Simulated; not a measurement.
## Debugging a calculation of HfS

The input below was meant for crystalline HfS, with PBE, plane waves and PAW.

```yaml
crystal:
  lattice:
    - [3.3851959966, 0.0, 0.0]
    - [-1.6925979983, 2.9316657298, 0.0]
    - [0.0, 0.0, 3.42923596]
  atoms:
    - { symbol: Hf, position: [0.0, 0.0, 0.0] }
    - { symbol: S, position: [0.6666666667, 0.3333333333, 0.5] }
basis:
  ecutwfc: 420
kpoints:
  mp_grid: { grid: [12, 12, 12] }
hamiltonian:
  xc: pbe
scf:
  occupations: { method: gaussian, width: 0.1 }
  max_iter: 12
  convergence: { dr2_threshold: "1e-19 eV" }
output:
  forces: true
  stress: true
  eigenvalues: true
```

Command:

```bash
dft run input.yaml --threads 1 --pin off --max-ram 2560MiB --backend cpu --events-out ev --progress --plain --runs-dir out
```

From the log (HF is the Harris–Foulkes energy, dr2 the density residual in eV):

```text
Pseudopotential: Hf, paw, valence charge 26, recommended cutoff 420 eV (normal)
Pseudopotential: S, paw, valence charge 6, recommended cutoff 420 eV (normal)
Crystal: 2 atoms, lattice volume = 34.033 Å³
Basis set: ecut = 420 eV, 671 PW (Γ), exchange–correlation on 48×48×48 points (8 copies of the dense FFT grid, shifted against one another)
Bands: 20, of which v1, the nominal top of the filled ones, is band 16 counted from 1 (15 counted from 0)
Symmetry: 12 space group operations
Space group: P-6m2 (ITA 187), of the structure as read, at distance tolerance 3.2e-5 Å
k-points: 133 of 1728 (time reversal used)
Initial density: superposition of atomic densities, corrected by the library's trained network
SCF iter   1: HF=-16626.413869 eV  Δρ=5.62e-3  dr2=1.28e-2
SCF iter   2: HF=-16626.411780 eV  Δρ=3.48e-3  dr2=5.25e-3
SCF iter   3: HF=-16626.411369 eV  Δρ=1.55e-3  dr2=1.32e-3
SCF iter   4: HF=-16626.410595 eV  Δρ=2.67e-4  dr2=1.13e-5
   ...
SCF iter  10: HF=-16626.410641 eV  Δρ=8.60e-9  dr2=1.28e-14
SCF iter  11: HF=-16626.410641 eV  Δρ=1.11e-9  dr2=3.70e-16
SCF iter  12: HF=-16626.410641 eV  Δρ=1.69e-10  dr2=9.00e-18
Error: did not converge after 12 iterations: dr2 = 9.00e-18 (threshold 1.00e-19), under the density mixer `msr1`, which `scf.mixing.algorithm: auto` chose by the deck's other keys (type `scf.mixing.algorithm: msr1` to keep it); raise `scf.max_iter`, which need not help a stalled SCF …
```

**Question.** Name the fault and the cure.

**Answer.** The fault is an SCF threshold too tight for the iterations allowed. The residual can't fall so far within the iterations allowed. The cure is the default threshold.

The change to the input:

```diff
 scf:
-  max_iter: 12
-  convergence: { dr2_threshold: "1e-19 eV" }
```

Result of the mended run: a pressure of 2.25 GPa, no gap.

Time of the mended run: 9.3 s on 1 thread of Intel(R) Xeon(R) Processor @ 2.70GHz (shared host), peak memory 0.42 GiB.